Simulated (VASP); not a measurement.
# WS2 in VASP: further runs

The runs below take WS2 through relaxation of cell and atoms, with PBE+D3(BJ).

All numbers are computed with VASP 6.6.1; they aren't measurements. Logs are shortened: lines on timing, memory, paths and dates and some standing lists are left out, and cuts for length are marked.

## 1. The structure

The cell holds a slab with vacuum, 3 atoms: a = 3.180 Å, b = 3.180 Å, c = 21.125 Å, α = 90.00°, β = 90.00°, γ = 120.00°.

## 2. Relaxation of cell and atoms, PBE+D3(BJ)

File INCAR:

```
SYSTEM = WS2
PREC = Accurate
ENCUT = 600
EDIFF = 1E-6
ISMEAR = 0
SIGMA = 0.03
LREAL = .FALSE.
LASPH = .TRUE.
NELM = 80
ALGO = Normal
ISIF = 3
LWAVE = .FALSE.
LCHARG = .FALSE.
GGA = PE
IVDW = 12
IBRION = 2
NSW = 90
EDIFFG = -0.01
LATTICE_CONSTRAINTS = .TRUE. .TRUE. .FALSE.
KPAR = 2
```

File KPOINTS:

```
regular mesh
0
G
  12 12 1
  0 0 0
```

File POSCAR:

```
WS2
1.0
    3.1800000000      0.0000000000      0.0000000000
   -1.5900000000      2.7539607800      0.0000000000
    0.0000000000      0.0000000000     21.1250000000
S W
2 1
Direct
    0.3333333300      0.6666666700      0.4260355000
    0.3333333300      0.6666666700      0.5739645000
    0.6666666700      0.3333333300      0.5000000000
```

Potentials or basis: VASP PAW PBE potentials, release 64 (S, W_sv).

Run with:

```
cat potpaw_PBE.64/S/POTCAR potpaw_PBE.64/W_sv/POTCAR > POTCAR
mpirun -np 2 vasp_std > vasp.out
```

OUTCAR:

```text
SYSTEM = WS2
   PREC = Accurate
   ENCUT = 600
   EDIFF = 1E-6
   ISMEAR = 0
   LREAL = .FALSE.
   LASPH = .TRUE.
   NELM = 80
   ISIF = 3
   GGA = PE
   IVDW = 12
   IBRION = 2
   NSW = 90
   EDIFFG = -0.01
 IVDW          = 12

 ion  position               nearest neighbor table
   1  0.333  0.667  0.426-   3 2.41   3 2.41   3 2.41
   2  0.333  0.667  0.574-   3 2.41   3 2.41   3 2.41
   3  0.667  0.333  0.500-   1 2.41   2 2.41   1 2.41   2 2.41   1 2.41   2 2.41

  LATTYP: Found a hexagonal cell.
 ALAT       =     3.1800000000
 C/A-ratio  =     6.6430817610

  Lattice vectors:

 A1 = (   3.1800000000,   0.0000000000,   0.0000000000)
 A2 = (  -1.5900000000,   2.7539607800,   0.0000000000)
 A3 = (   0.0000000000,   0.0000000000,  21.1250000000)

Analysis of symmetry for initial positions (statically):
=====================================================================
 Subroutine PRICEL returns:
 Original cell was already a primitive cell.

 Routine SETGRP: Setting up the symmetry group for a
 hexagonal supercell.

 Subroutine GETGRP returns: Found 12 space group operations
 (whereof 12 operations were pure point group operations)
 out of a pool of 24 trial point group operations.

The static configuration has the point symmetry D_3h.

Analysis of symmetry for dynamics (positions and initial velocities):
=====================================================================
 Subroutine PRICEL returns:
 Original cell was already a primitive cell.

 Routine SETGRP: Setting up the symmetry group for a
 hexagonal supercell.

 Subroutine GETGRP returns: Found 12 space group operations
 (whereof 12 operations were pure point group operations)
 out of a pool of 24 trial point group operations.

The dynamic configuration has the point symmetry D_3h.

 Subroutine INISYM returns: Found 12 space group operations
 (whereof 12 operations are pure point group operations),
 and found     1 'primitive' translations

----------------------------------------------------------------------------------------

                                     Primitive cell

  volume of cell :     185.0042

  direct lattice vectors                    reciprocal lattice vectors
     3.180000000  0.000000000  0.000000000     0.314465409  0.181556689  0.000000000
    -1.590000000  2.753960780  0.000000000     0.000000000  0.363113377  0.000000000
     0.000000000  0.000000000 21.125000000     0.000000000  0.000000000  0.047337278

  length of vectors
     3.180000000  3.179999997 21.125000000     0.363113377  0.363113377  0.047337278

  position of ions in fractional coordinates (direct lattice)
     0.333333330  0.666666670  0.426035500
     0.333333330  0.666666670  0.573964500
     0.666666670  0.333333330  0.500000000

  ion indices of the primitive-cell ions
   primitive index   ion index
                 1           1
                 2           2
                 3           3

----------------------------------------------------------------------------------------

 KPOINTS: regular mesh

Automatic generation of k-mesh.
 Grid dimensions read from file:
 generate k-points for:   12   12    1

 Generating k-lattice:

  Cartesian coordinates                     Fractional coordinates (reciprocal lattice)
     0.026205451  0.015129724  0.000000000     0.083333333  0.000000000  0.000000000
     0.000000000  0.030259448  0.000000000     0.000000000  0.083333333  0.000000000
     0.000000000  0.000000000  0.047337278     0.000000000  0.000000000  1.000000000

  Length of vectors
     0.030259448  0.030259448  0.047337278

  Shift w.r.t. Gamma in fractional coordinates (k-lattice)
     0.000000000  0.000000000  0.000000000

 Subroutine IBZKPT returns following result:
 ===========================================

 Found     19 irreducible k-points:

 Following reciprocal coordinates:
            Coordinates               Weight
  0.000000  0.000000  0.000000      1.000000
  0.083333  0.000000  0.000000      6.000000
  0.166667  0.000000  0.000000      6.000000
  0.250000  0.000000  0.000000      6.000000
  0.333333  0.000000  0.000000      6.000000
  0.416667  0.000000  0.000000      6.000000
[... 11 lines left out ...]
  0.333333  0.250000  0.000000     12.000000
  0.333333  0.333333  0.000000      2.000000
   k-points           NKPTS =     19   k-points in BZ     NKDIM =     19   number of bands    NBANDS=     17
   number of dos      NEDOS =    301   number of ions     NIONS =      3
   total plane-waves  NPLWV = 141120
   dimension x,y,z NGX =    28 NGY =   28 NGZ =  180
   dimension x,y,z NGXF=    56 NGYF=   56 NGZF=  360
   ions per type =               2   1
   NGX,Y,Z   is equivalent  to a cutoff of  14.64, 14.64, 14.17 a.u.
   NGXF,Y,Z  is equivalent  to a cutoff of  29.28, 29.28, 28.33 a.u.
 SYSTEM =  WS2
   PREC   = accura    normal or accurate (medium, high low for compatibility)
   ISTART =      0    job   : 0-new  1-cont  2-samecut
   ICHARG =      2    charge: 1-file 2-atom 10-const
   ISPIN  =      1    spin polarized calculation?
   LNONCOLLINEAR =      F non collinear calculations
   LSORBIT =      F    spin-orbit coupling
   LASPH  =      T    aspherical Exc in radial PAW
   ENCUT  =  600.0 eV  44.10 Ry    6.64 a.u.   6.35  6.35 42.19*2*pi/ulx,y,z
   NELM   =     80;   NELMIN=  2; NELMDL= -5     # of ELM steps
   EDIFF  = 0.1E-05   stopping-criterion for ELM
   LREAL  =      F    real-space projection
   EDIFFG = -.1E-01   stopping-criterion for IOM
   NSW    =     90    number of steps for IOM
   IBRION =      2    ionic relax: 0-MD 1-quasi-New 2-CG
   NFREE  =      1    steps in history (QN), initial steepest desc. (CG)
   ISIF   =      3    stress and relaxation
   ISYM   =      2    0-nonsym 1-usesym 2-fastsym
   POTIM  = 0.5000    time-step for ionic-motion
   TEBEG  =    0.0;   TEEND  =   0.0 temperature during run
   PSTRESS=    0.0 pullay stress
   NELECT =      26.0000    total number of electrons
   NUPDOWN=      -1.0000    fix difference up-down
   EMIN   =  10.00;   EMAX   =-10.00  energy-range for DOS
   EFERMI =   0.00;   METHOD = LEGACY
   ISMEAR =     0;   SIGMA  =   0.03  broadening in eV -4-tet -1-fermi 0-gaus
   EFERMI_NEDOS =   21; number of points for ismear=-14 and -15
   IALGO  =     38    algorithm
   IMIX   =      4    mixing-type and parameters
     AMIX     =   0.40;   BMIX     =  1.00
     AMIX_MAG =   1.60;   BMIX_MAG =  1.00
  volume/ion in A,a.u.               =      61.67       416.16
  Fermi-wavevector in a.u.,A,eV,Ry     =   0.851149  1.608438  9.856796  0.724454
  Thomas-Fermi vector in A             =   1.967237
   LORBIT       =      0    0 simple, 1 ext, 2 COOP (PROOUT), +10 PAW based schemes
   GGA     = PE    functional components
   LHFCALC =     F    Hartree Fock is set to
   AEXX    =    0.0000 exact exchange contribution
   IVDW    =    12    specifies the selected vdW correction
   LEPSILON=     F    determine dielectric tensor
   LRPA    =     F    only Hartree local field effects (RPA)
 conjugate gradient relaxation of ions
 non-spin polarized calculation
 Gauss-broadening in eV      SIGMA  =   0.03
  energy-cutoff  :      600.00
  volume of cell :      185.00
 maximum number of plane-waves:      6213
 NGX is ok and might be reduce to    28
   NGX = 13   NGY = 13   NGZ = 85

--------------------------------------- Ionic step        1  -------------------------------------------

 number of electron      26.0000000 magnetization

 Free energy of the ion-electron system (eV)
  ---------------------------------------------------
  ext. energy  EPLUGINS =         0.00000000
  ---------------------------------------------------
  free energy    TOTEN  =       -23.67203585 eV

  energy without entropy =      -23.67203585  energy(sigma->0) =      -23.67203585

------------------------ aborting loop because EDIFF is reached ----------------------------------------

 Edisp (eV)   -0.92069

 E8    (eV) :    -0.4139

  FORCE on cell =-STRESS in cart. coord.  units (eV):
  Direction    XX          YY          ZZ          XY          YZ          ZX
  --------------------------------------------------------------------------------------
  -------------------------------------------------------------------------------------
  Total      -0.48851    -0.48851     0.38330     0.00000     0.00000     0.00000
  in kB      -4.23060    -4.23060     3.31947     0.00000     0.00000     0.00000
  external pressure =       -1.71 kB  Pullay stress =        0.00 kB

 VOLUME and BASIS-vectors are now :
 -----------------------------------------------------------------------------
  energy-cutoff  :      600.00
  volume of cell :      185.00
      direct lattice vectors                 reciprocal lattice vectors
     3.180000000  0.000000000  0.000000000     0.314465409  0.181556689  0.000000000
    -1.590000000  2.753960780  0.000000000     0.000000000  0.363113377  0.000000000
     0.000000000  0.000000000 21.125000000     0.000000000  0.000000000  0.047337278

 POSITION                                       TOTAL-FORCE (eV/Angst)
 -----------------------------------------------------------------------------------
     -0.00000      1.83597      9.00000        -0.000000     -0.000000     -0.127123
     -0.00000      1.83597     12.12500        -0.000000      0.000000      0.127123
      1.59000      0.91799     10.56250         0.000000     -0.000000      0.000000
 -----------------------------------------------------------------------------------
    total drift:                               -0.000002      0.000001      0.000000
[... 107 lines left out ...]
 VOLUME and BASIS-vectors are now :
 -----------------------------------------------------------------------------
  energy-cutoff  :      600.00
  volume of cell :      182.61
      direct lattice vectors                 reciprocal lattice vectors
     3.159358745  0.000000000  0.000000000     0.316519927  0.182742865  0.000000000
    -1.579679372  2.736084929  0.000000000     0.000000000  0.365485731  0.000000000
     0.000000000  0.000000000 21.125000000     0.000000000  0.000000000  0.047337278

 POSITION                                       TOTAL-FORCE (eV/Angst)
 -----------------------------------------------------------------------------------
     -0.00000      1.82406      8.98563        -0.000000      0.000000      0.012943
     -0.00000      1.82406     12.13937        -0.000000      0.000000     -0.012943
      1.57968      0.91203     10.56250         0.000000     -0.000000      0.000000
 -----------------------------------------------------------------------------------
    total drift:                               -0.000001      0.000001      0.000000

  FREE ENERGIE OF THE ION-ELECTRON SYSTEM (eV)
  ---------------------------------------------------
  free  energy   TOTEN  =       -24.5976188108 eV

  energy  without entropy=      -24.5976188108  energy(sigma->0) =      -24.59761881

--------------------------------------- Ionic step        5  -------------------------------------------

 number of electron      25.9999999 magnetization

 Free energy of the ion-electron system (eV)
  ---------------------------------------------------
  ext. energy  EPLUGINS =         0.00000000
  ---------------------------------------------------
  free energy    TOTEN  =       -23.66702536 eV

  energy without entropy =      -23.66702536  energy(sigma->0) =      -23.66702536

 E-fermi :  -1.8705     XC(G=0):  -3.6951

 val. band max:       -2.0112560912   @ k =   0.3333   0.3333   0.0000
 cond. band min:      -0.0879895761   @ k =   0.3333   0.3333   0.0000
 fundamental gap:      1.9232665151
 Fermi energy:        -1.8705197980

 k-point     1 :       0.0000    0.0000    0.0000
  band No.  band energies     occupation
      1     -76.0199      2.00000
      2     -40.2710      2.00000
      3     -40.0971      2.00000
      4     -40.0971      2.00000
      5     -16.8336      2.00000
      6     -15.2100      2.00000
[... 9 lines left out ...]
     16       1.0552      0.00000
     17       1.0552      0.00000

 k-point     2 :       0.0833    0.0000    0.0000
  band No.  band energies     occupation
      1     -76.0187      2.00000
      2     -40.2666      2.00000
      3     -40.1216      2.00000
      4     -40.1028      2.00000
      5     -16.7162      2.00000
      6     -15.1659      2.00000
[... 9 lines left out ...]
     16       0.9510      0.00000
     17       1.1401      0.00000
[... 355 lines left out ...]
 VOLUME and BASIS-vectors are now :
 -----------------------------------------------------------------------------
  energy-cutoff  :      600.00
  volume of cell :      182.63
      direct lattice vectors                 reciprocal lattice vectors
     3.159511718  0.000000000  0.000000000     0.316504602  0.182734018  0.000000000
    -1.579755859  2.736217408  0.000000000     0.000000000  0.365468035  0.000000000
     0.000000000  0.000000000 21.125000000     0.000000000  0.000000000  0.047337278

 POSITION                                       TOTAL-FORCE (eV/Angst)
 -----------------------------------------------------------------------------------
     -0.00000      1.82414      8.98635         0.000000      0.000000     -0.000320
     -0.00000      1.82414     12.13865         0.000000      0.000000      0.000320
      1.57976      0.91207     10.56250        -0.000000     -0.000000      0.000000
 -----------------------------------------------------------------------------------
    total drift:                               -0.000001      0.000001      0.000000

  FREE ENERGIE OF THE ION-ELECTRON SYSTEM (eV)
  ---------------------------------------------------
  free  energy   TOTEN  =       -24.5976287766 eV

  energy  without entropy=      -24.5976287766  energy(sigma->0) =      -24.59762878

 reached required accuracy - stopping structural energy minimisation
```

It took 93 s on 2 MPI ranks of Intel Xeon 6975P-C (Granite Rapids), shared host; peak memory 0.42 GiB.

What came out:

| Quantity | Value |
| --- | --- |
| Free energy | -24.5976 eV |
| Relaxed volume | 60.88 Å³/atom |
| Relaxed cell | a = 3.160 Å, b = 3.160 Å, c = 21.125 Å, α = 90.00°, β = 90.00°, γ = 120.00° |
| Space group after relaxing (to 0.05 Å) | P-6m2 (No. 187) |
| Energy gained by relaxing | 1.6 meV/atom |
| Ionic steps | 5 |
| Band gap on the k mesh | 1.92 eV, direct |
| Dispersion energy per atom | -0.310 eV |

Step by step:
```csv
step,energy change (eV),largest force (eV/Å),pressure (GPa),volume (Å³)
1,0.0000,0.1271,-0.17,185.00
2,-0.0030,0.1841,0.38,182.11
3,-0.0035,0.1691,0.23,182.85
4,-0.0049,0.0129,-0.02,182.61
5,-0.0049,0.0003,0.01,182.63
```

Final structure:
```
S W
1.0
     3.15951    0.00000    0.00000
    -1.57976    2.73622    0.00000
     0.00000    0.00000   21.12500
S W
2 1
Direct
  0.33333 0.66667 0.42539
  0.33333 0.66667 0.57461
  0.66667 0.33333 0.50000
```

Caveat: spin-orbit coupling is left out, which moves the levels of the heavy elements.

## 3. Relaxation of cell and atoms, PBE+D3(BJ)

This run uses another cell than the first one, of 60.88 Å³/atom, 0.987 times its volume.

Edit INCAR of step 2 so:

```diff
@@ -3,3 +3,3 @@
 ENCUT = 600
-EDIFF = 1E-6
+EDIFF = 1E-7
 ISMEAR = 0
@@ -17,3 +17,3 @@
 NSW = 90
-EDIFFG = -0.01
+EDIFFG = -0.005
 LATTICE_CONSTRAINTS = .TRUE. .TRUE. .FALSE.
```

KPOINTS is that of step 2.

File POSCAR:

```
WS2                                     
1.0
    3.1595117185      0.0000000000      0.0000000000
   -1.5797558592      2.7362174078      0.0000000000
    0.0000000000      0.0000000000     21.1250000000
  S               W             
     2     1
Direct
     0.3333333300000021    0.6666666699999979    0.4253894794160714
     0.3333333300000021    0.6666666699999979    0.5746105205839286
     0.6666666699999979    0.3333333300000021    0.5000000000000000
```

Potentials or basis: VASP PAW PBE potentials, release 64 (S, W_sv).

Run with:

```
cat potpaw_PBE.64/S/POTCAR potpaw_PBE.64/W_sv/POTCAR > POTCAR
mpirun -np 2 vasp_std > vasp.out
```

Run time: 67 s. Hardware: 2 MPI ranks of Intel Xeon 6975P-C (Granite Rapids), shared host; peak memory 0.39 GiB.

Results (log left out):

* Free energy: -24.5975 eV
* Band gap on the k mesh: 1.92 eV, direct
* Dispersion energy per atom: -0.310 eV

Final structure:
```yaml
crystal:
  lattice:
    - [3.15951, 0.00000, 0.00000]
    - [-1.57976, 2.73622, 0.00000]
    - [0.00000, 0.00000, 21.12500]
  atoms:
    - { symbol: S, position: [0.33333, 0.66667, 0.42539] }
    - { symbol: S, position: [0.33333, 0.66667, 0.57461] }
    - { symbol: W, position: [0.66667, 0.33333, 0.50000] }
```

Levels at points of the mesh, in eV from the valence-band top:
| k point | band 9 | band 10 | band 11 | band 12 | band 13 | band 14 | band 15 | band 16 | band 17 |
| --- | --- | --- | --- | --- | --- | --- | --- | --- | --- |
| (0.00, 0.00, 0.00) | -2.81 | -2.21 | -1.57 | -1.57 | -0.14 | 2.94 | 2.94 | 3.07 | 3.07 |
| (0.50, 0.00, 0.00) | -4.47 | -3.40 | -2.22 | -1.22 | -0.96 | 2.95 | 3.37 | 4.06 | 4.75 |

Caveat: the relaxation stopped at its first step, so nothing moved; spin-orbit coupling is left out, which moves the levels of the heavy elements.

## 4. Relaxation of cell and atoms, PBE+D3(BJ)

File INCAR:

```
ALGO     = Normal         # electronic algorithm
EDIFF    = 1E-6           # SCF threshold, eV
EDIFFG   = -0.01          # ionic threshold
ENCUT    = 600            # plane-wave cutoff, eV
GGA      = PE             # functional
IBRION   = 2              # ionic algorithm
ISIF     = 3              # what is computed and relaxed
ISMEAR   = 0              # smearing method
IVDW     = 12             # dispersion correction
KPAR     = 2            
LASPH    = True           # aspherical terms in the spheres
LATTICE_CONSTRAINTS= .TRUE. .TRUE. .FALSE.
LCHARG   = False          # write CHGCAR
LREAL    = False          # projectors in reciprocal space
LWAVE    = False          # write WAVECAR
NELM     = 80             # most SCF steps
NSW      = 90             # ionic steps
PREC     = Accurate       # precision mode
SIGMA    = 0.03           # smearing width, eV
```

File KPOINTS:

```
k-points
0
Gamma
  12 12 1
```

File POSCAR:

```
WS2
1.0
    3.1800000000      0.0000000000      0.0000000000
   -1.5900000000      2.7539607800      0.0000000000
    0.0000000000      0.0000000000     21.1250000000
S W
2 1
Direct
    0.3333333300      0.6666666700      0.4260355000
    0.3333333300      0.6666666700      0.5739645000
    0.6666666700      0.3333333300      0.5000000000
```

Run with:

```
cat potpaw_PBE.64/S/POTCAR potpaw_PBE.64/W_sv/POTCAR > POTCAR
mpirun -np 2 vasp_std > vasp.out
```

Run time: 2.5 min. Hardware: 2 MPI ranks of Intel Xeon Platinum 8259CL at 2.50GHz (Skylake/Cascade Lake), shared host; peak memory 0.42 GiB.

Results (log left out):

| Quantity | Value |
| --- | --- |
| Free energy | -24.5976 eV |
| Relaxed volume | 60.88 Å³/atom |
| Relaxed cell | a = 3.160 Å, b = 3.160 Å, c = 21.125 Å, α = 90.00°, β = 90.00°, γ = 120.00° |
| Space group after relaxing (to 0.05 Å) | P-6m2 (No. 187) |
| Energy gained by relaxing | 1.6 meV/atom |
| Ionic steps | 5 |
| Band gap on the k mesh | 1.92 eV, direct |
| Dispersion energy per atom | -0.310 eV |

The path:
| step | energy change (eV) | largest force (eV/Å) | pressure (GPa) | volume (Å³) |
| --- | --- | --- | --- | --- |
| 1 | 0.0000 | 0.1271 | -0.17 | 185.00 |
| 2 | -0.0030 | 0.1841 | 0.38 | 182.11 |
| 3 | -0.0035 | 0.1691 | 0.23 | 182.85 |
| 4 | -0.0049 | 0.0129 | -0.02 | 182.61 |
| 5 | -0.0049 | 0.0003 | 0.01 | 182.63 |

Final structure:
```
S W
1.0
     3.15951    0.00000    0.00000
    -1.57976    2.73622    0.00000
     0.00000    0.00000   21.12500
S W
2 1
Direct
  0.33333 0.66667 0.42539
  0.33333 0.66667 0.57461
  0.66667 0.33333 0.50000
```

Levels at points of the mesh, in eV from the valence-band top:
| k point | band 9 | band 10 | band 11 | band 12 | band 13 | band 14 | band 15 | band 16 | band 17 |
| --- | --- | --- | --- | --- | --- | --- | --- | --- | --- |
| (0.00, 0.00, 0.00) | -2.81 | -2.21 | -1.57 | -1.57 | -0.14 | 2.93 | 2.94 | 3.07 | 3.07 |
| (0.50, 0.00, 0.00) | -4.47 | -3.40 | -2.22 | -1.22 | -0.96 | 2.95 | 3.37 | 4.06 | 4.75 |

Caveat: spin-orbit coupling is left out, which moves the levels of the heavy elements. PBE gaps usually lie below the measured ones, often by a third to a half.
